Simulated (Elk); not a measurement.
The system is KCl (Sylvite).

```
K Cl
1.0
     0.00000    3.14647    3.14647
     3.14647    0.00000    3.14647
     3.14647    3.14647    0.00000
K Cl
1 1
Direct
  0.00000 0.00000 0.00000
  0.50000 0.50000 0.50000
```

Base run:

* Program: Elk 11.2.3 (patched build)
* Functional: PBE
* Potentials or basis: APW+lo converged
* rgkmax: 10
* k mesh: 7 × 7 × 7
* Occupations: fermi-dirac, width 0.05 eV
* Spin: no spin polarisation

Its results: band gap on the k mesh 5.19 eV, direct.

**Question.** The run is repeated on the same cell with these changes: functional from PBE to PBEsol; muffin-tin radii from K 2.4, Cl 2.2 bohr to Cl 2.2, K 2.4 bohr. What comes out?

**Answer.** Band gap on the k mesh 5.03 eV, direct.

Caveats: an odd mesh through Γ misses points on the zone boundary, where band edges often lie.

Not every run made on this cell is shown here.

Wall times with 2 atoms in the input: PBE single point, 35 s on 4 threads of Arm Neoverse V2; PBEsol single point, 36 s on 4 threads of AMD EPYC 7R43 (Zen 3). The times give a sense of scale, and aren't a controlled comparison. The hosts were shared with other jobs, which can slow a run.
